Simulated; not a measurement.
# MgTl: further runs on the relaxed cell

An exercise on one series of results from a longer session: the logs are not shown, and one member is left open.

Computed with an electronic-structure code (DFT PBE, scalar-relativistic, plane waves, PAW, unless a step's input says otherwise).

## The starting structure

It takes space group Pm-3m (No. 221, cubic). The conventional cell has a = 3.693 Å, b = 3.693 Å, c = 3.693 Å, α = 90.00°, β = 90.00°, γ = 90.00°. Mg (site symmetry m-3m) has 8 Tl at 3.20 Å as nearest neighbours. Tl (site symmetry m-3m) is surrounded by 8 Mg at 3.20 Å.

Coordinates:

```
Mg Tl
1.0
     3.69349    0.00000    0.00000
     0.00000    3.69349    0.00000
     0.00000    0.00000    3.69349
Mg Tl
1 1
Direct
  0.00000 0.00000 0.00000
  0.50000 0.50000 0.50000
```

This cell was relaxed beforehand with the same method: volume 25.19 Å³/atom, gap on the mesh none (metal).

Set-up of the first run:

input.yaml reads:

```yaml
crystal:
  lattice:
    - [3.6934863107, 0.0, 0.0]
    - [0.0, 3.6934863107, 0.0]
    - [0.0, 0.0, 3.6934863107]
  atoms:
    - { symbol: Mg, position: [0.0, 0.0, 0.0] }
    - { symbol: Tl, position: [0.5, 0.5, 0.5] }
basis:
  ecutwfc: 420
kpoints:
  mp_grid: { grid: [12, 12, 12] }
  band_path:
    path:
      - [[0.0, 0.0, 0.0], [0.0, 0.5, 0.0], [0.5, 0.5, 0.0], [0.0, 0.0, 0.0], [0.5, 0.5, 0.5], [0.0, 0.5, 0.0]]
      - [[0.5, 0.5, 0.5], [0.5, 0.5, 0.0]]
    npoints: 14
hamiltonian:
  xc: pbe
scf:
  occupations: { method: gaussian, width: 0.1 }
  n_extra_bands: 6
output:
  forces: true
  stress: true
  eigenvalues: true
  populations: true
  dos: { projected: true, de: 0.02, nscf_kmesh: { grid: [18, 18, 18] } }
  bader: true
  write_density: true
  write_potential: true
  elf: true
  volumetric_format: npy
```

Command:

```
dft run input.yaml --threads 1 --pin off --max-ram 2560MiB --backend cpu --events-out ev --progress --plain --runs-dir out
```

Steps of the session up to this table: Static run: bands, density of states and charges; Back to the database's cell; Volume × 0.97; The cell scaled to 1.03 of its volume; Volume × 0.94; Point at V/V0 = 1.06; The cell scaled to 0.91 of its volume; The cell scaled to 1.10 of its volume; Volume × 0.88.

One of the session's tables, all rows but one given; the rest of the session is left out.

It belongs to the step «Equation of state». 

```
volume (Å³/atom)  energy above the lowest point (meV/atom)  pressure (GPa)
          22.170                                      48.6            5.81
          22.926                                      25.6            3.95
          23.681                                      10.7            2.40
          24.437                                         ?               ?
          25.193                                       0.0            0.02
          25.949                                       2.1           -0.89
          26.705                                       8.3           -1.66
          27.712                                      21.5           -2.49
```

Q: Estimate the row for volume (Å³/atom) = 24.437 from the others.

Worked estimate for «energy above the lowest point (meV/atom)». A straight line through the neighbours (23.681, 10.7) and (25.193, 0.0) gives 10.7 + (0.0 − 10.7) × (24.437 − 23.681) / (25.193 − 23.681) = 5.3; a parabola fitted to 4 rows on both sides gives 2.5.

**Answer.** energy above the lowest point (meV/atom): 2.6; pressure (GPa): 1.11. In «energy above the lowest point (meV/atom)» the line misses by +2.7 and the parabola by -0.1.

Wall time of the runs with 2 atoms in the input, where recorded: PBE single point (9 runs), 2.2 to 22 s each; PBE cell relaxation, 16 s. They ran on one thread of Arm Neoverse V1 or Intel Xeon Platinum 8488C (Sapphire Rapids). The times give a sense of scale, and aren't a controlled comparison. The hosts were shared, so the times are rough. The program was a development build.
